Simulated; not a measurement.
Theory: DFT PBE, scalar-relativistic, plane waves, PAW. Settings: cutoff 420 eV, Γ-centred meshes spaced at most about 0.3 Å⁻¹, and about 0.25 Å⁻¹ or finer for metals (2π included), Gaussian smearing. No spin polarisation.

All energies are static (0 K, no zero-point motion).

Question: Which of these relaxed structures of HgO is the lowest in energy?
A.

```
Hg O
1.0
     3.02027    0.00000    0.00000
     0.00000    3.02027    0.00000
     0.00000    0.00000    3.02027
Hg O
1 1
Direct
  0.50000 0.50000 0.50000
  0.00000 0.00000 0.00000
```

B.

```
Hg O
1.0
     3.80829    0.00000    0.00000
    -1.90414    3.29807    0.00000
     0.00000    0.00000    9.01543
Hg O
3 3
Cartesian
  0.3952 0.6845 4.5077
  -1.5089 2.6135 1.5026
  3.0178 0.0000 7.5129
  1.1148 1.9309 0.0000
  -0.7894 1.3672 6.0103
  1.5787 0.0000 3.0051
```

Answer: B. The other, A, lies 0.51 eV/atom higher. Forms: B P3_121; A caesium chloride type, Pm-3m. Counting O atoms around Hg (those within 1.25 times the shortest such distance or 1.15 times the sum of covalent radii; the shortest distance is added where it is long for a bond): B has Hg 2; A has Hg 8 from 2.6 Å. Origin: A, invented; B, reached from a Materials Project cell, among other starts. The lowest form computed isn't among them: it has space group Pnma (No. 62), 18.7 Å³/atom, is reached from a Materials Project cell and lies under 1 meV/atom below the best shown.

No dispersion correction is applied, so the spacing and binding between layers, chains or molecules are poorly described (P3_121), and this can change margins and order among such cells. These runs have no spin–orbit coupling, which can matter for Hg. Cells relaxed within their symmetry can be saddle points. Some structure types and database cells were kept out of the candidates from the start, so a known form may be missing.
